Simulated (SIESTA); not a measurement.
Crystal: TaO2.

```
CELL_PARAMETERS angstrom
5.00715 0.00000 0.00000
0.00000 5.00715 0.00000
0.00000 0.00000 2.87610
ATOMIC_POSITIONS crystal
Ta 0.50000 0.50000 0.00000
Ta 0.00000 0.00000 0.50000
O 0.78528 0.78528 0.00000
O 0.21472 0.21472 0.00000
O 0.28528 0.71472 0.50000
O 0.71472 0.28528 0.50000
```

The cell comes from a database or a generator and needn't be the stable form of this composition.

| Property | Result |
| --- | --- |
| Program | SIESTA 5.4.2 |
| Task | single point |
| Functional | PBEsol |
| Potentials or basis | PseudoDojo 0.4 standard (PBEsol files) |
| Basis | DZP (energy shift 0.003 Ry; two zetas on semicore shells) |
| Grid cutoff | 800 Ry |
| Energy shift | 0.003 Ry |
| k mesh | 6 × 6 × 9 |
| Occupations | fermi-dirac, width 0.05 eV |
| Spin | no spin polarisation |

On this cell: pressure -4.6 GPa; largest force 0.381 eV/Å; band gap on the k mesh none (metal or under the smearing width).

The same run follows on a disturbed copy (atoms moved at random, drawn with an rms of 0.05 Å):

```
CELL_PARAMETERS angstrom
5.00715 0.00000 0.00000
0.00000 5.00715 0.00000
0.00000 0.00000 2.87610
ATOMIC_POSITIONS crystal
Ta 0.49116 0.49973 0.99949
Ta 0.00750 0.00499 0.50280
O 0.78559 0.77930 0.99322
O 0.21989 0.22197 0.98581
O 0.27969 0.71993 0.50776
O 0.71224 0.27946 0.48771
```

Problem. What changes?

Solution. The energy (extrapolated to zero smearing) moves by +28.5 meV/atom; pressure -4.2 GPa; largest force 1.832 eV/Å; band gap on the k mesh none (metal or under the smearing width).

Forces on the atoms (eV/Å):
```
Ta   1.738  0.568  0.110
Ta  -1.691 -0.580 -0.243
O    0.598  0.738  0.013
O   -0.824 -0.756  0.241
O    0.645 -0.560 -0.326
O   -0.466  0.591  0.204
```

Stress tensor (GPa, compression positive):
```
-3.71  0.55  1.48
 0.55 -3.66 -0.32
 1.48 -0.32 -5.28
```

Caveats: short orbitals over semicore shells can move pressures by several GPa; the basis of atomic orbitals isn't converged, which shifts pressures, moduli and gaps.

Of two timed runs behind this (PBEsol single point; inputs of 6 atoms), the shorter needed 92 s of wall time and the longer 1.7 min, on one thread of Arm Neoverse V2. Launch command: `siesta < TaO2.fdf > TaO2.out 2>&1`. The hosts were shared with other jobs.
